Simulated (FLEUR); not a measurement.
Input of a FLEUR MaX-R8.1 (later development tree) run:

File inp.xml:

```xml
<?xml version="1.0" encoding="UTF-8" standalone="no"?>
<fleurInput fleurInputVersion="0.39">
   <comment>
      BaFeO3                                                                                              
   </comment>
   <calculationSetup>
      <cutoffs Kmax="5.03" Gmax="15.6" GmaxXC="15.6" numbands="0"/>
      <scfLoop itmax="60" minDistance="0.00001" maxIterBroyd="15" imix="Anderson" alpha="0.05" precondParam="0.0" spinf="2.0" sdNocoIR="T"/>
      <coreElectrons ctail="T" frcor="F" kcrel="0" coretail_lmax="0"/>
      <xcFunctional name="PBEs" relativisticCorrections="F"/>
      <magnetism jspins="2"/>
      <soc l_soc="F" theta="0.0" phi="0.0" spav="F"/>
      <expertModes spex="0" secvar="F"/>
      <geometryOptimization l_f="T" forcealpha="1.0" forcemix="BFGS" epsdisp="0.0005" epsforce="0.0002"/>
      <ldaU l_linMix="F" mixParam="0.05" spinf="1.0"/>
   </calculationSetup>
   <cell>
      <bzIntegration valenceElectrons="54.0" mode="hist" fermiSmearingEnergy="0.00183747">
         <kPointListSelection listName="default-1"/>
         <!-- k-points included here -->
         <xi:include xmlns:xi="http://www.w3.org/2001/XInclude" href="kpts.xml"> </xi:include>
      </bzIntegration>
      <!-- symmetry operations included here -->
      <xi:include xmlns:xi="http://www.w3.org/2001/XInclude" href="sym.xml"> </xi:include>
      <bulkLattice scale="1.0">
         <bravaisMatrix>
            <row-1>    7.5966990208919984     0.0000000000000000     0.0000000000000000</row-1>
            <row-2>    0.0000000000000000     7.5966990208919984     0.0000000000000000</row-2>
            <row-3>    0.0000000000000000     0.0000000000000000     7.5966990208919984</row-3>
         </bravaisMatrix>
      </bulkLattice>
   </cell>
   <atomSpecies>
      <species name="Barium (Ba)" element="Ba" atomicNumber="56">
         <mtSphere radius="2.66" gridPoints="879" logIncrement="0.015"/>
         <atomicCutoffs lmax="10" lnonsphr="10"/>
         <electronConfig flipSpins="F">
            <coreConfig>(1s1/2) (2s1/2) (2p1/2) (2p3/2) (3s1/2) (3p1/2) (3p3/2) (4s1/2) (3d3/2) (3d5/2) (4p1/2) (4p3/2)</coreConfig>
            <valenceConfig>(5s1/2) (4d3/2) (4d5/2) (5p1/2) (5p3/2) (6s1/2)</valenceConfig>
[... 19 lines left out ...]
         <lo type="SCLO" l="0" n="3" eDeriv="0"/>
         <lo type="SCLO" l="1" n="3" eDeriv="0"/>
         <lo type="SCLO" l="1" n="3" eDeriv="1"/>
         <lo type="SCLO" l="2" n="3" eDeriv="2"/>
         <lo type="SCLO" l="3" n="4" eDeriv="2"/>
      </species>
      <species name="Oxygen (O)" element="O" atomicNumber="8">
         <mtSphere radius="1.49" gridPoints="503" logIncrement="0.021"/>
         <atomicCutoffs lmax="8" lnonsphr="8"/>
         <electronConfig flipSpins="F">
            <coreConfig>(1s1/2)</coreConfig>
            <valenceConfig>(2s1/2) (2p1/2) (2p3/2)</valenceConfig>
            <stateOccupation state="(2p1/2)" spinUp="0.666667" spinDown="0.666667"/>
            <stateOccupation state="(2p3/2)" spinUp="1.333333" spinDown="1.333333"/>
         </electronConfig>
         <energyParameters s="2" p="2" d="3" f="4"/>
         <lo type="SCLO" l="0" n="2" eDeriv="2"/>
         <lo type="SCLO" l="1" n="2" eDeriv="2"/>
         <lo type="SCLO" l="2" n="3" eDeriv="2"/>
      </species>
   </atomSpecies>
   <atomGroups>
      <atomGroup species="Barium (Ba)">
         <relPos label="                   1">.0000000000 .0000000000 .0000000000</relPos>
         <force calculate="T" relaxXYZ="TTT"/>
      </atomGroup>
      <atomGroup species="Iron (Fe) 3.001">
         <relPos label="                   2">1.000/2.000 1.000/2.000 1.000/2.000</relPos>
         <force calculate="T" relaxXYZ="TTT"/>
      </atomGroup>
      <atomGroup species="Oxygen (O)">
         <relPos label="                   3">1.000/2.000 .0000000000 1.000/2.000</relPos>
         <relPos label="                   4">.0000000000 1.000/2.000 1.000/2.000</relPos>
         <relPos label="                   5">1.000/2.000 1.000/2.000 .0000000000</relPos>
         <force calculate="T" relaxXYZ="TTT"/>
      </atomGroup>
   </atomGroups>
   <output dos="F" band="F" slice="F">
      <checks vchk="F" cdinf="F"/>
      <bandDOS minEnergy="-.5*Htr" maxEnergy="0.5*Htr" sigma="0.015" storeEVData="T"/>
      <vacuumDOS vacdos="F" integ="F" star="F" nstars="0" locx1="0.0" locy1="0.0" locx2="0.0" locy2="0.0" nstm="0" tworkf="0.0"/>
      <unfoldingBand unfoldBand="F" supercellX="1" supercellY="1" supercellZ="1"/>
      <plotting iplot="0" polar="F">
         <plot TwoD="T" vec1="  1.0  0.0  0.0" vec2="  0.0  1.0  0.0" vec3="  0.0  0.0  1.0" zero="  0.0  0.0  0.0" file="plot"/>
      </plotting>
      <chargeDensitySlicing numkpt="0" minEigenval="0.0" maxEigenval="0.0" nnne="0" pallst="F"/>
      <specialOutput eonly="F"/>
      <moessbauerParams electricFieldGradient="T" isomerShift="T" coreHyperfine="T" valenceHyperfine="T"/>
      <magneticCircularDichroism mcd="F" energyLo="-10.0" energyUp="0.0"/>
   </output>
  <!-- We include the file relax.xml here to enable relaxations (see documentation) -->
  <xi:include xmlns:xi="http://www.w3.org/2001/XInclude" href="relax.xml"> <xi:fallback/> </xi:include>
</fleurInput>
```

File crystal.txt:

```
BaFeO3
&input cartesian=F /
4.0200000000  0.0000000000  0.0000000000
0.0000000000  4.0200000000  0.0000000000
0.0000000000  0.0000000000  4.0200000000
1.8897261246
1.0 1.0 1.0

5
56 0.0000000000  0.0000000000  0.0000000000
26 0.5000000000  0.5000000000  0.5000000000 : 3.001
8 0.5000000000  0.0000000000  0.5000000000
8 0.0000000000  0.5000000000  0.5000000000
8 0.5000000000  0.5000000000  0.0000000000

&kpt div1=7 div2=7 div3=7 gamma=T /
```

Potentials or basis: all-electron, FLAPW.

Run with:

```console
$ inpgen -f crystal.txt -profile fastHighL
$ # inp.xml edited to the form shown
$ mpirun -n 4 fleur_MPI -pe_per_kpt 1
```

Q: Predict the site moments.

A: Ba +0.02; Fe +3.11; O +0.17 μB.

Q: What does it give for the band gap on the k mesh?

A: None (metal or under the smearing width).

Core levels (eV from the Fermi level):
```
atom                                                                                                                                                                          levels
1 Ba  1s1/2 -37203.6, 2s1/2 -5870.9, 2p1/2 -5530.3, 2p3/2 -5148.8, 3s1/2 -1231.9, 3p1/2 -1088.9, 3p3/2 -1015.2, 4s1/2 -234.2, 3d3/2 -764.2, 3d5/2 -748.4, 4p1/2 -182.2, 4p3/2 -166.8
2 Fe                                                                                                                         1s1/2 -6984.7, 2s1/2 -814.0, 2p1/2 -701.3, 2p3/2 -688.9
 3 O                                                                                                                                                                    1s1/2 -503.2
 4 O                                                                                                                                                                    1s1/2 -503.2
 5 O                                                                                                                                                                    1s1/2 -503.2
```

Caveat: a cell with one magnetic atom can't hold antiferromagnetic order, which such compounds often take; semilocal functionals often make such compounds metallic where correlation or magnetic order opens a gap, which also shifts bond lengths. The run has no spin-orbit coupling, so splittings on Ba are missing.

A run of the PBEsol single point behind this (5 atoms in its input) took 4.1 min (wall time) on 4 MPI ranks of Intel Xeon Platinum 8259CL (Skylake/Cascade Lake). Launch command: `inpgen -f crystal.txt -profile fastHighL; mpirun -n 4 fleur_MPI -pe_per_kpt 1`. The host was shared with other jobs, which can slow a run.
